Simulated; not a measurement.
## Energy landscape near a CSe2 structure

All numbers below come from DFT PBE, scalar-relativistic, plane waves, PAW.

Plane waves to 420 eV, a k mesh through Γ of 6×6×4 on the computed 6-atom cell and Gaussian smearing (0.02 eV); no spin polarisation.

Reference cell:

```xyz
6
Lattice="3.5698 -2.9948 0.0000 3.5698 2.9948 0.0000 0.0000 0.0000 9.4627" Properties=species:S:1:pos:R:3 pbc="T T T"
C     3.5698    0.0000    4.7313
C     0.0000    0.0000    0.0000
Se    3.5698   -1.2723    5.8727
Se    3.5698    1.2723    3.5900
Se    3.5698   -1.7225    1.1413
Se    3.5698    1.7225    8.3213
```

Each variant moves atoms of this cell by the vectors given, if any (Å), and then applies a symmetric strain (tensor components, Cartesian axes). The reference cell isn't relaxed at this level. Energies are per atom at zero smearing, counted from the reference cell. Pressure is positive in compression.

1. strain (xx yy zz yz xz xy, %) 4.11 -1.24 5.41 0.14 0.00 0.00; moves: Se3 (0.000, -0.017, -0.016); Se4 (0.000, 0.017, 0.016); Se5 (0.000, -0.040, 0.023); Se6 (0.000, 0.040, -0.023)
2. no strain; moves: Se5 (-0.231, 0.116, 0.272)
3. strain (xx yy zz yz xz xy, %) -1.65 -7.09 -0.53 1.10 0.00 0.00; moves: C2 (-0.066, 0.000, 0.000); Se3 (0.075, 0.020, -0.021); Se4 (0.075, -0.020, 0.021); Se5 (-0.042, 0.006, 0.020); Se6 (-0.042, -0.006, -0.020)
4. no strain; moves: C2 (-0.037, -0.030, -0.076)
5. strain (xx yy zz yz xz xy, %) -6.07 3.08 2.78 0.00 3.09 0.00; moves: C1 (-0.039, -0.036, 0.046); C2 (0.039, -0.036, -0.046); Se3 (0.034, -0.002, 0.016); Se4 (0.055, 0.037, 0.011); Se5 (-0.055, 0.037, -0.011); Se6 (-0.034, -0.002, -0.016)
6. strain (xx yy zz yz xz xy, %) 0.44 -0.93 -1.19 0.00 0.00 0.00; moves: Se3 (0.000, 0.229, 0.203); Se4 (0.000, -0.229, -0.203); Se5 (0.000, -0.229, 0.203); Se6 (0.000, 0.229, -0.203)
7. no strain; moves: Se6 (-0.015, -0.017, -0.148)
8. strain (xx yy zz yz xz xy, %) -1.53 -7.67 -1.81 0.00 0.00 0.00; moves: Se3 (0.000, 0.299, -0.064); Se4 (0.000, -0.299, 0.064); Se5 (0.000, -0.299, -0.064); Se6 (0.000, 0.299, 0.064)
9. strain (xx yy zz yz xz xy, %) -0.09 -2.57 -3.82 0.00 0.00 -4.00; moves: Se3 (0.031, -0.013, 0.015); Se4 (-0.031, 0.013, -0.015); Se5 (-0.031, 0.013, 0.015); Se6 (0.031, -0.013, -0.015)
10. strain (xx yy zz yz xz xy, %) 0.72 -2.22 -2.34 0.00 0.00 0.00; moves: C1 (0.097, 0.000, 0.000); C2 (-0.097, 0.000, 0.000); Se3 (-0.007, -0.141, -0.095); Se4 (-0.007, 0.141, 0.095); Se5 (0.007, 0.141, -0.095); Se6 (0.007, -0.141, 0.095)
11. strain (xx yy zz yz xz xy, %) 4.48 1.86 1.10 0.00 0.00 0.00; moves: Se3 (0.000, 0.117, 0.036); Se4 (0.000, -0.117, -0.036); Se5 (0.000, -0.117, 0.036); Se6 (0.000, 0.117, -0.036)
12. strain (xx yy zz yz xz xy, %) 0.01 1.58 9.79 0.35 0.00 0.00; moves: C1 (-0.048, 0.000, 0.000); C2 (0.007, 0.000, 0.000); Se3 (-0.092, 0.011, 0.053); Se4 (-0.092, -0.011, -0.053); Se5 (0.112, 0.066, -0.022); Se6 (0.112, -0.066, 0.022)

The reference cell has pressure 0.01 GPa, largest force 0.171 eV/Å and gap 2.35 eV.

```
result  ΔE (meV/atom) P (GPa) largest force (eV/Å) gap on mesh (eV)
     A           29.6     0.33                  4.77              2.33
     B           17.0    -0.69                  0.68              2.08
     C          176.3    -6.21                  3.69              2.08
     D           35.1    -1.54                  3.12              2.20
     E           16.7     2.80                  1.14              2.36
     F          116.5     7.32                  5.78              2.49
     G          157.5    -2.74                  4.83              1.87
     H           96.2    -3.71                  3.42              1.83
     I         2380.2    48.88                 29.37              2.92
     J           10.0     2.36                  1.33              2.60
     K            7.6    -1.67                  1.18              2.46
     L           14.2     2.29                  0.91              2.04
```

**Question.** Which variant gave which result?

**Answer.** A is 4, B is 10, C is 12, D is 7, E is 9, F is 3, G is 2, H is 5, I is 8, J is 11, K is 1, L is 6.

Each cell of CSe2 holds molecules, and where no dispersion correction was added their binding is poorly described. Some atoms are far too close here, so the PAW spheres overlap strongly and the numbers are rough.

Cost: 13 timed runs behind this (PBE single point; inputs of 6 atoms) needed 13 to 59 s of wall time each (median 19 s), on one thread (processor not recorded). The program was a development build.
